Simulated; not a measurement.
# TiSi (Amm2): notebook

Runs on TiSi. Level: PBEsol. Tasks: relaxation of cell and atoms.

Program: an electronic-structure code. These are calculated values, not measurements. Logs are shortened: lines on timing, memory, paths and dates and some standing lists are left out, and cuts for length are marked.

## (1) The crystal as given

It takes space group Amm2 (No. 38, orthorhombic). Conventional cell: a = 3.799 Å, b = 3.613 Å, c = 4.279 Å, α = 90.00°, β = 90.00°, γ = 90.00°. Ti (site symmetry mm2) has 8 Si at 2.62 to 2.90 Å and 4 Ti at 2.80 Å as nearest neighbours. Si (site symmetry mm2) is surrounded by 8 Ti at 2.62 to 2.90 Å and 4 Si at 2.80 Å.

The cell comes from a database or a generator and needn't be the stable form of this composition.

## (2) Relaxation of cell and atoms, PBEsol, target pressure 10 GPa, at which the enthalpy is minimised

File input.yaml:

```yaml
crystal:
  lattice:
    - [3.798949, 0.0, 0.0]
    - [0.0, 1.806697, 2.139481]
    - [0.0, -1.806697, 2.139481]
  atoms:
    - { symbol: Ti, position: [0.0, 0.044836, 0.044836] }
    - { symbol: Si, position: [0.5, 0.556664, 0.556664] }
kpoints:
  mp_grid: { grid: [7, 10, 10] }
scf:
  occupations: { method: fermi_dirac, width: 0.05 }
hamiltonian:
  xc: pbesol
  pseudopotentials: { kind: all_electron, lapw: { basis_error: 0.001 } }
output:
  forces: true
  stress: true
relax:
  f_tol: 0.02
  max_steps: 60
  cell: { p_target: 10 }
```

Potentials or basis: all-electron LAPW, scalar-relativistic.

Started as:

```console
$ dft run input.yaml --threads 1 --pin off --max-ram 3072MiB --backend cpu --events-out ev --progress --plain --runs-dir out
```

The program printed:

```text
Warning: RAYON_NUM_THREADS=1 ignored (pool sized by the plan → 1); use --threads N
The last accepted step is kept in <dir> (removed where the run ends without a failure and the disk answers)
LAPW: plane waves up to 8.115 Å⁻¹, error target 1.0e-3 eV per atom; small_component_spin mean_spin; Si in spheres of 1.185 Å, 12 of its electrons in bands, Dirac shells []; Ti in spheres of 1.358 Å, 12 of its electrons in bands, Dirac shells [] (how accurate: hamiltonian.pseudopotentials.lapw.basis_error, Limitations)
Engine: dft, x86_64-unknown-linux-gnu
Pseudopotentials: kind: all_electron
Pseudopotential: Ti, LAPW, valence charge 12, lapw/all_electron/scalar/gaussian/Ti, Koelling and Harmon's equation, gaussian nucleus
Pseudopotential: Si, LAPW, valence charge 12, lapw/all_electron/scalar/gaussian/Si, Koelling and Harmon's equation, gaussian nucleus
Functional definition: PBEsol
  exchange = pbesol_x
  correlation = pbesol_c
Crystal: 2 atoms, lattice volume = 29.369 Å³
Basis set: ecut = 250.89411634967132 eV, 261 PW (Γ), exchange–correlation at level 2
Bands: 16, of which v1, the nominal top of the filled ones, is band 12 counted from 1 (11 counted from 0)
Symmetry: 4 space group operations
Space group: Amm2 (ITA 38), of the structure as read, at distance tolerance 3.1e-5 Å
k-points: 124 of 700 (time reversal used)
Non-local potential: Ti, projectors of the file, none
Non-local potential: Si, projectors of the file, none
Initial density: superposition of atomic densities (chi_scale 0.1, normalization cell, long waves kept (reshape's long-wave potential 0.00 eV rms))
Initial wavefunctions: plane waves of lowest kinetic energy (no species holds an atomic orbital)
Functional: x = pbesol(κ = 0.804, μ = 0.12345679012345678), c = pbesol(β = 0.046)
iter 1 solved again at ethr=8.13e-4 eV; its pass at ethr=1.00e-1 eV (dr2=1.95e-1 eV) is discarded
SCF iter   1: F=—  HF=-31086.954634 eV  |F-HF|=—  |Δ(HF+E_count)|=         —  Δρ=2.52e-2  dr2=1.95e-1  ethr=8.13e-4  ⟨swp⟩=2.6  Hψ=13924  notcnv=0
preconditioner: auto → none  [metal: Δε(μ)=0.033 eV  Ē_g=6.348 eV  σ=0.050 eV  W_gap=0.16  n_scr=6 (ndim 8)  ℏωp=19.4 eV  f_vac=0.000  D(μ)=1.06/eV (n_scr^D=6)  sad-step TF]
SCF iter   2: F=—  HF=-31086.838813 eV  |F-HF|=—  |Δ(HF+E_count)|=   1.16e-1  Δρ=1.80e-2  dr2=2.22e-1  ethr=8.13e-4  ⟨swp⟩=2.7  Hψ=6234  notcnv=0
SCF iter   3: F=—  HF=-31086.822283 eV  |F-HF|=—  |Δ(HF+E_count)|=   1.65e-2  Δρ=1.49e-2  dr2=1.36e-1  ethr=8.13e-4  ⟨swp⟩=3.0  Hψ=6883  notcnv=0
iter 4 solved again at ethr=1.27e-5 eV; its pass at ethr=5.67e-4 eV (dr2=3.06e-3 eV) is discarded
SCF iter   4: F=—  HF=-31086.768984 eV  |F-HF|=—  |Δ(HF+E_count)|=   5.33e-2  Δρ=3.43e-3  dr2=3.05e-3  ethr=1.27e-5  ⟨swp⟩=2.0  Hψ=10119  notcnv=0
SCF iter   5: F=—  HF=-31086.768759 eV  |F-HF|=—  |Δ(HF+E_count)|=         —  Δρ=3.21e-4  dr2=7.01e-5  ethr=1.27e-5  ⟨swp⟩=2.0  Hψ=5640  notcnv=0
the basis was enlarged: its passes take 282.4 KiB over the memory plan, 1 of 1 planned eigensolver slots
SCF iter   6: F=—  HF=-31086.768724 eV  |F-HF|=—  |Δ(HF+E_count)|=   3.58e-5  Δρ=4.13e-5  dr2=4.14e-7  ethr=2.92e-7  ⟨swp⟩=2.3  Hψ=5682  notcnv=0
SCF iter   7: F=-31086.768724 eV  HF=-31086.768724 eV  |F-HF|=1.24e-7  |Δ(HF+E_count)|=   7.00e-9  Δρ=1.11e-5  dr2=8.28e-8  ethr=1.73e-9  ⟨swp⟩=3.0  Hψ=6105  notcnv=0
SCF 1 converged in 7 iterations: F = -31086.768724 eV  dr2 = 8.28e-8
relax step   1: F+E_penalty+E_count = -31086.76872353 eV  Δ(F+E_penalty+E_count) = +0.000e0 eV  max|allowed force component| = 4.174e-2 eV/Å  Δτ_max = 0.0000 Å  P = -4.477 GPa  Ω = 29.369 Å³  (7 SCF iters, accepted)
Crystal: 2 atoms, lattice volume = 26.353 Å³
Basis set: ecut = 269.68656291085114 eV, 261 PW (Γ), exchange–correlation at level 2
Initial density: handed on by an earlier stage of this run
Initial wavefunctions: those handed on with the density
iter 1 solved again at ethr=4.57e-5 eV; its pass at ethr=1.00e-1 eV (dr2=1.10e-2 eV) is discarded
SCF iter   1: F=—  HF=-31086.720948 eV  |F-HF|=—  |Δ(HF+E_count)|=         —  Δρ=4.47e-3  dr2=1.06e-2  ethr=4.57e-5  ⟨swp⟩=3.5  Hψ=11494  notcnv=0
preconditioner: auto → none  [metal: Δε(μ)=0.003 eV  Ē_g=6.697 eV  σ=0.050 eV  W_gap=0.01  n_scr=6 (ndim 8)  ℏωp=20.5 eV  f_vac=0.000  D(μ)=1.01/eV (n_scr^D=6)]
SCF iter   2: F=—  HF=-31086.721832 eV  |F-HF|=—  |Δ(HF+E_count)|=   8.84e-4  Δρ=4.17e-3  dr2=1.09e-2  ethr=4.44e-5  ⟨swp⟩=3.0  Hψ=6413  notcnv=0
iter 3 solved again at ethr=9.38e-7 eV; its pass at ethr=4.44e-5 eV (dr2=2.25e-4 eV) is discarded
SCF iter   3: F=—  HF=-31086.717498 eV  |F-HF|=—  |Δ(HF+E_count)|=   4.33e-3  Δρ=1.05e-3  dr2=2.25e-4  ethr=9.38e-7  ⟨swp⟩=2.0  Hψ=9737  notcnv=0
SCF iter   4: F=—  HF=-31086.717421 eV  |F-HF|=—  |Δ(HF+E_count)|=   7.66e-5  Δρ=8.80e-5  dr2=2.16e-6  ethr=9.38e-7  ⟨swp⟩=2.2  Hψ=5637  notcnv=0
[... 29 lines left out ...]
iter 1 solved again at ethr=7.41e-7 eV; its pass at ethr=1.00e-1 eV (dr2=1.78e-4 eV) is discarded
SCF iter   1: F=—  HF=-31086.736243 eV  |F-HF|=—  |Δ(HF+E_count)|=         —  Δρ=6.08e-4  dr2=1.88e-4  ethr=7.41e-7  ⟨swp⟩=4.0  Hψ=12587  notcnv=0
preconditioner: auto → none  [metal: Δε(μ)=0.036 eV  Ē_g=6.713 eV  σ=0.050 eV  W_gap=0.18  n_scr=6 (ndim 8)  ℏωp=20.4 eV  f_vac=0.000  D(μ)=0.94/eV (n_scr^D=6)]
SCF iter   2: F=—  HF=-31086.736217 eV  |F-HF|=—  |Δ(HF+E_count)|=   2.64e-5  Δρ=3.93e-4  dr2=9.65e-5  ethr=7.41e-7  ⟨swp⟩=3.0  Hψ=5938  notcnv=0
iter 3 solved again at ethr=3.46e-8 eV; its pass at ethr=4.02e-7 eV (dr2=8.31e-6 eV) is discarded
SCF iter   3: F=—  HF=-31086.736181 eV  |F-HF|=—  |Δ(HF+E_count)|=   3.52e-5  Δρ=1.46e-4  dr2=8.36e-6  ethr=3.46e-8  ⟨swp⟩=2.0  Hψ=9647  notcnv=0
SCF iter   4: F=—  HF=-31086.736179 eV  |F-HF|=—  |Δ(HF+E_count)|=   2.67e-6  Δρ=3.94e-5  dr2=3.35e-7  ethr=3.46e-8  ⟨swp⟩=2.0  Hψ=5616  notcnv=0
SCF iter   5: F=-31086.736179 eV  HF=-31086.736179 eV  |F-HF|=3.27e-10  |Δ(HF+E_count)|=   5.93e-8  Δρ=6.13e-6  dr2=4.68e-9  ethr=1.40e-9  ⟨swp⟩=2.0  Hψ=5616  notcnv=0
SCF 5 converged in 5 iterations: F = -31086.736179 eV  dr2 = 4.68e-9
relax step   5: F+E_penalty+E_count = -31086.73617862 eV  Δ(F+E_penalty+E_count) = +1.298e-3 eV  max|allowed force component| = 7.982e-3 eV/Å  Δτ_max = 0.0039 Å  P = +10.148 GPa  Ω = 26.502 Å³  (5 SCF iters, accepted)
Crystal: 2 atoms, lattice volume = 26.527 Å³
Basis set: ecut = 268.5106352695107 eV, 261 PW (Γ), exchange–correlation at level 2
iter 1 solved again at ethr=4.01e-8 eV; its pass at ethr=1.00e-1 eV (dr2=9.63e-6 eV) is discarded
SCF iter   1: F=—  HF=-31086.737771 eV  |F-HF|=—  |Δ(HF+E_count)|=         —  Δρ=2.49e-4  dr2=2.67e-5  ethr=4.01e-8  ⟨swp⟩=5.0  Hψ=12913  notcnv=0
eigensolver tolerance schedule calibrated: the retry pair's looser diagonalisation under-reported the residual by θ = 0.64 (0.10/decade); ethr = c·dr2/N_el runs at the constant in force after the calibration composes with the one it found (an armed cap, an earlier calibration), c = 1.0e-1
preconditioner: auto → none  [metal: Δε(μ)=0.033 eV  Ē_g=6.712 eV  σ=0.050 eV  W_gap=0.16  n_scr=6 (ndim 8)  ℏωp=20.4 eV  f_vac=0.000  D(μ)=0.93/eV (n_scr^D=6)]
SCF iter   2: F=—  HF=-31086.737766 eV  |F-HF|=—  |Δ(HF+E_count)|=   5.29e-6  Δρ=1.33e-4  dr2=1.03e-5  ethr=4.01e-8  ⟨swp⟩=3.0  Hψ=6146  notcnv=0
SCF iter   3: F=—  HF=-31086.737763 eV  |F-HF|=—  |Δ(HF+E_count)|=   3.35e-6  Δρ=6.53e-5  dr2=1.87e-6  ethr=4.01e-8  ⟨swp⟩=2.4  Hψ=5677  notcnv=0
SCF iter   4: F=—  HF=-31086.737762 eV  |F-HF|=—  |Δ(HF+E_count)|=   6.10e-7  Δρ=2.36e-5  dr2=1.96e-7  ethr=7.77e-9  ⟨swp⟩=2.0  Hψ=5615  notcnv=0
iter 5 solved again at ethr=1.84e-11 eV; its pass at ethr=8.16e-10 eV (dr2=4.42e-9 eV) is discarded
SCF iter   5: F=-31086.737762 eV  HF=-31086.737762 eV  |F-HF|=4.35e-9  |Δ(HF+E_count)|=   5.52e-8  Δρ=4.20e-6  dr2=4.40e-9  ethr=1.84e-11  ⟨swp⟩=2.0  Hψ=9618  notcnv=0
SCF 6 converged in 5 iterations: F = -31086.737762 eV  dr2 = 4.40e-9
relax step   6: F+E_penalty+E_count = -31086.73776197 eV  Δ(F+E_penalty+E_count) = -1.583e-3 eV  max|allowed force component| = 2.583e-4 eV/Å  Δτ_max = 0.0020 Å  P = +10.012 GPa  Ω = 26.527 Å³  (5 SCF iters, accepted)
Basis set: ecut = 268.5106352695107 eV, 271 PW (Γ), exchange–correlation at level 2
iter 1 solved again at ethr=1.09e-10 eV; its pass at ethr=1.00e-1 eV (dr2=2.62e-8 eV) is discarded
SCF iter   1: F=—  HF=-31086.737772 eV  |F-HF|=—  |Δ(HF+E_count)|=         —  Δρ=1.39e-5  dr2=7.62e-9  ethr=1.09e-10  ⟨swp⟩=6.0  Hψ=16053  notcnv=0  reapply=55
preconditioner: auto → none  [metal: Δε(μ)=0.033 eV  Ē_g=6.711 eV  σ=0.050 eV  W_gap=0.16  n_scr=6 (ndim 8)  ℏωp=20.4 eV  f_vac=0.000  D(μ)=0.93/eV (n_scr^D=6)]
SCF iter   2: F=-31086.737772 eV  HF=-31086.737772 eV  |F-HF|=2.01e-8  |Δ(HF+E_count)|=   4.08e-8  Δρ=7.37e-6  dr2=6.01e-9  ethr=3.17e-11  ⟨swp⟩=3.0  Hψ=5872  notcnv=0
SCF 7 converged in 2 iterations: F = -31086.737772 eV  dr2 = 6.01e-9
relax step   7: F+E_penalty+E_count = -31086.73777182 eV  Δ(F+E_penalty+E_count) = -9.848e-6 eV  max|allowed force component| = 2.456e-4 eV/Å  Δτ_max = 0.0000 Å  P = +10.012 GPa  Ω = 26.527 Å³  stress off target by 1.90e-2 GPa  SCF on the basis re-selected at this cell (its energy is not comparable with the rows above)  (2 SCF iters)
basis re-selected at this cell: Δ(F+E_penalty+E_count) = -9.848e-6 eV, ΔP = -0.000 GPa vs the last step (what re-selecting the basis moved, after the strain that the cell walked since its last selection, with what the two solves' SCF thresholds leave and, on support functions, any second-order correction that the steps lacked; it is no measure of the basis error at this ecutwfc). The dense FFT grid was sized anew with the basis: this SCF ran on 24×16×16 points, the steps before it on 20×16×16, so part of this shift can come from that change (see relax.cell in the input reference). This SCF's stress stands 1.90e-2 GPa from its target on what of the cell is left free (relax.cell.stress_tol is 5.00e-2 GPa) and its largest allowed force component is 2.46e-4 eV/Å (relax.f_tol is 2.00e-2 eV/Å): within both
SCF converged after 2 iterations
Free energy (F): -31086.737772 eV
Harris-Foulkes:  -31086.737772 eV  (|F-HF|=2.01e-8)
Internal energy: -31086.730093 eV  (E = F + TS)
E sigma→0 (E₀):  -31086.733932 eV
Entropy (-TS):   -0.007679 eV (-3.840 meV/atom)
Fermi energy:    16.099781 eV
--- Per-component energies (eV) ---
  E_band       = -762.723756
  E_kinetic    = 31332.457164
  E_xc         = -1679.515868
  E_electrostatic = -60739.671390  (all electrons and nuclei)
  E_smearing   = -0.007679  (= −TS)
  E_closure    = 0.000000  (closes the sum)
  E_atoms      = -31072.565870  (free atoms, spherical and without spin; not in F)
  Σ components = -31086.737772   (vs F -31086.737772, Δ=0.00e0)
  Basis errors (estimates in eV, not in F): energy 1.6e-4 per atom: plane waves 1.2e-4 (6.6e-5 summed), levels above the bands 2.2e-23, relativity 6.1e-9, radial functions 3.7e-5, core shells 4.3e-7; eigenvalues (radial functions only) 4.3e-7; not estimated: angular momenta, meshes, grids; target (lapw.basis_error) 1.0e-3; muffin-tin radii Si 1.146 Å, Ti 1.313 Å
--- Forces (eV/Å), atoms counted from 1 ---
  atom   1  Ti     0.00000000    -0.00000000     0.00024514
  atom   2  Si    -0.00000000     0.00000000    -0.00024616
  max |Σ_I F_I| component: 1.02e-6 eV/Å
--- Stress (GPa, compression-positive) ---
       10.007856       0.000000      -0.000000
        0.000000      10.008008       0.000000
       -0.000000       0.000000      10.018961
  P = ⅓ Tr σ = 10.0116 GPa (100.116 kbar)
--- Relaxed structure (6 steps of the walk, 6 accepted, 1 SCFs on fresh bases) ---
  F+E_penalty+E_count = -31086.73777182 eV   max|allowed force component| = 2.456e-4 eV/Å   (the final SCF, on the basis selected at the relaxed cell)
  cell:  # Å, volume = 26.5265 Å³
    - [3.752157974192447, 4.645732445312904e-18, 1.6287363640887378e-17]
    - [1.1382078548966802e-17, 1.766895831680688, 2.0005925026962847]
    - [6.963261201458586e-18, -1.766895831680688, 2.0005925026962847]
  atoms:
    - { symbol: Ti, position: [-3.688672064424511e-19, 0.050735495118940176, 0.050735495118940176] }
    - { symbol: Si, position: [0.5, 0.5507645048810598, 0.5507645048810598] }
```

Wall time 3.2 min (1 thread of Intel Xeon at 2.50GHz (Skylake/Cascade Lake), shared host); peak memory 0.4 GiB.

Results:

```
Free energy                                            : -31086.7378 eV
Relaxed volume                                         : 13.26 Å³/atom
Relaxed cell                                           : a = 3.752 Å, b = 2.669 Å, c = 2.669 Å, α = 82.90°, β = 90.00°, γ = 90.00°
Space group after relaxing (to 0.05 Å)                 : Cmmm (No. 65)
Energy change on relaxing (the enthalpy is what falls) : +15.5 meV/atom
Ionic steps                                            : 7
Pressure after relaxing                                : 10.0 GPa
```

Step by step:
| step | energy change (eV) | largest force (eV/Å) | volume (Å³) |
| --- | --- | --- | --- |
| 1 | 0.0000 | 0.0417 | 29.37 |
| 2 | 0.0513 | 0.0561 | 26.35 |
| 3 | 0.0325 | 0.0395 | 26.53 |
| 4 | 0.0312 | 0.0235 | 26.53 |
| 5 | 0.0325 | 0.0080 | 26.50 |
| 6 | 0.0310 | 0.0003 | 26.53 |
| 7 | 0.0310 | 0.0002 | 26.53 |

Final structure:
```
Ti Si
1.0
     3.75216    0.00000    0.00000
     0.00000    1.76690    2.00059
     0.00000   -1.76690    2.00059
Ti Si
1 1
Direct
  0.00000 0.05074 0.05074
  0.50000 0.55076 0.55076
```

(Part 1 of 2 ends here.)
